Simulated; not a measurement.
All numbers below come from DFT r2SCAN, scalar-relativistic, plane waves, PAW. All cells share a 500 eV cutoff and Γ-centred k meshes spaced at most 0.3 Å⁻¹ (0.19 for metals, 2π included).

Temperature and zero-point effects are left out. The comparison covers the computed candidates alone. For metals, differences of a few meV/atom aren't resolved. Spin–orbit coupling is left out. No run is spin-polarised.

Task: Order these relaxed structures of Hf3N2 by energy, lowest first, with the energy over the lowest of them.
A.

```cif
data_structure
_symmetry_space_group_name_H-M 'R-3m:H'
_symmetry_Int_Tables_number 166
_cell_length_a 3.2088
_cell_length_b 3.2088
_cell_length_c 23.3146
_cell_angle_alpha 90.000
_cell_angle_beta 90.000
_cell_angle_gamma 120.000
_cell_volume 207.89
loop_
_atom_site_label
_atom_site_type_symbol
_atom_site_symmetry_multiplicity
_atom_site_Wyckoff_symbol
_atom_site_fract_x
_atom_site_fract_y
_atom_site_fract_z
_atom_site_occupancy
Hf1 Hf 6 c 0.00000 0.00000 0.77964 1
Hf2 Hf 3 a 0.00000 0.00000 0.00000 1
N1 N 6 c 0.66667 0.33333 0.94542 1
```

B.

```cif
data_structure
_symmetry_space_group_name_H-M 'R3m:H'
_symmetry_Int_Tables_number 160
_cell_length_a 3.1845
_cell_length_b 3.1845
_cell_length_c 23.7413
_cell_angle_alpha 90.000
_cell_angle_beta 90.000
_cell_angle_gamma 120.000
_cell_volume 208.51
loop_
_atom_site_label
_atom_site_type_symbol
_atom_site_symmetry_multiplicity
_atom_site_Wyckoff_symbol
_atom_site_fract_x
_atom_site_fract_y
_atom_site_fract_z
_atom_site_occupancy
Hf1 Hf 3 a 0.00000 0.00000 0.00083 1
Hf2 Hf 3 a 0.00000 0.00000 0.22313 1
Hf3 Hf 3 a 0.66667 0.33333 0.11058 1
N1 N 3 a 0.33333 0.66667 0.27928 1
N2 N 3 a 0.33333 0.66667 0.16395 1
```

Result: A (0 meV/atom), B (107 meV/atom).

Run times: 3 of the runs behind this (r2SCAN cell relaxation; inputs of 2 to 5 atoms) took 42 s to 16 min of wall time each, on one thread of various AMD EPYC, Arm Neoverse and Intel Xeon processors. Launch command of the longest: `dft run input.yaml --threads 1 --pin off --max-ram 3072MiB --backend cpu --events-out ev --progress --plain --runs-dir out`. The hosts were shared with other jobs. The program was a development build.
